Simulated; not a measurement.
**Replacing Cs by Rb in Cs2HgO2**

```yaml
crystal:
  lattice:
    - [0.00000, 4.38788, 0.00000]
    - [4.38788, 0.00000, 0.00000]
    - [2.19394, 2.19394, -7.31817]
  atoms:
    - { symbol: O, position: [0.13600, 0.13600, 0.72800] }
    - { symbol: O, position: [0.86400, 0.86400, 0.27200] }
    - { symbol: Hg, position: [0.00000, 0.00000, 0.00000] }
    - { symbol: Cs, position: [0.34300, 0.34300, 0.31400] }
    - { symbol: Cs, position: [0.65700, 0.65700, 0.68600] }
```

All energies were calculated with an electronic-structure code (r2SCAN; 500 eV; 6×6×6 Γ-centred mesh; fermi-dirac occupations of width 0.100 eV). Spin: none. Single points at fixed atoms.

Now every Cs is replaced by Rb on the same fractional sites, and the cell goes from 28.18 to 27.31 Å³ an atom (a = 4.342 Å, b = 4.342 Å, c = 7.866 Å, α = 73.98°, β = 73.98°, γ = 90.00°; 6×6×6 Γ-centred mesh, gaussian occupations of width 0.070 eV).

Q: Give the results for both cells and read them.

A: The runs give:

| quantity | Cs2HgO2 | Rb2HgO2 |
| --- | --- | --- |
| gap on the mesh (eV) | 2.45 | 2.40 |
| pressure (GPa) | -0.5 | -2.1 |
| formation energy (eV/atom) | -1.146 | -1.122 |

Mean Bader charges in e: Cs +0.83 becomes Rb +0.85; O -1.14 → -1.15, Hg +0.62 → +0.61. Rb is about as electronegative as Cs (Pauling 0.82 against 0.79), and the charges barely move. The gap on the mesh goes from 2.45 to 2.40 eV.

Origins: Cs2HgO2, a database entry at a slightly scaled volume; Rb2HgO2, a known structure type with other elements put in, at an estimated volume. An invented cell need not be a known compound.

Caveats: atoms and cells are not relaxed; no spin-orbit coupling, which can shift gaps by tenths of an eV; pressure is positive in compression; a dash marks a value that doesn't apply or isn't given.

Time and hardware: of two timed runs behind this (inputs of 5 atoms), the shorter needed 53 s of wall time and the longer 55 s, on one thread (processor not recorded). The program was a development build.
